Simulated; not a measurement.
## Ba2YCu3O7, a database entry at a rescaled volume

```yaml
crystal:
  lattice:
    - [3.79834, 0.00000, 0.00000]
    - [0.00000, 3.86241, 0.00000]
    - [0.00000, 0.00000, 11.57876]
  atoms:
    - { symbol: O, position: [0.50000, 0.00000, 0.37820] }
    - { symbol: O, position: [0.50000, 0.00000, 0.62180] }
    - { symbol: Cu, position: [0.00000, 0.00000, 0.00000] }
    - { symbol: O, position: [0.00000, 0.50000, 0.37680] }
    - { symbol: O, position: [0.00000, 0.50000, 0.62320] }
    - { symbol: Cu, position: [0.00000, 0.00000, 0.35470] }
    - { symbol: Cu, position: [0.00000, 0.00000, 0.64530] }
    - { symbol: Y, position: [0.50000, 0.50000, 0.50000] }
    - { symbol: Ba, position: [0.50000, 0.50000, 0.18500] }
    - { symbol: Ba, position: [0.50000, 0.50000, 0.81500] }
    - { symbol: O, position: [0.00000, 0.00000, 0.16060] }
    - { symbol: O, position: [0.00000, 0.00000, 0.83940] }
    - { symbol: O, position: [0.00000, 0.50000, 0.00000] }
```

The numbers come from plane-wave PAW DFT: PBE, collinear spin, 420 eV, 5×5×2 Γ-centred k points, fermi-dirac occupations (width 0.1 eV). Nothing was relaxed.

The state carries no moments; the state need not be the lowest.

(1) Is the cell too large or too small?

(2) Which atom feels the largest force, and which way?

(3) Is there a gap?

(4) How is the charge shared?

(5) What do density and ELF say about some of the short contacts?

Origin: a database entry at a rescaled volume. Caveats: the k mesh is coarse if the cell is a metal.

Results:

(1) The pressure is 5.2 GPa (compression positive), so with the atoms held at these fractions the cell would first expand.

(2) The largest is on Ba9 (and as large on other atoms): 0.39 eV/Å, components (0.00, 0.00, -0.39). It makes 84° with the line to a nearest neighbour, O11 at 2.72 Å.

(3) It is a metal, with about 4 states/eV a cell as the mean within 0.25 eV of the Fermi level, mostly O p (57 %) and Cu d (35 %).

(4) Bader charges in e: Ba +1.51, Y +2.18, Cu +1.00 to +1.04, O -1.20 to -1.11. In the mean Y gives up most and O takes most.

(5) Cu–O at 1.86 Å: least valence density 0.81 e/Å³ and ELF 0.27 there. Y–O at 2.38 Å: least valence density 0.35 e/Å³ and ELF 0.15 there. Ba–O at 2.72 Å: least valence density 0.22 e/Å³ and ELF 0.12 there. Both are smooth PAW fields, read partly inside the augmentation spheres.

Cost: the run behind this (13 atoms in its input) took 98 s of wall time on 2 threads (processor not recorded). The program was a development build.
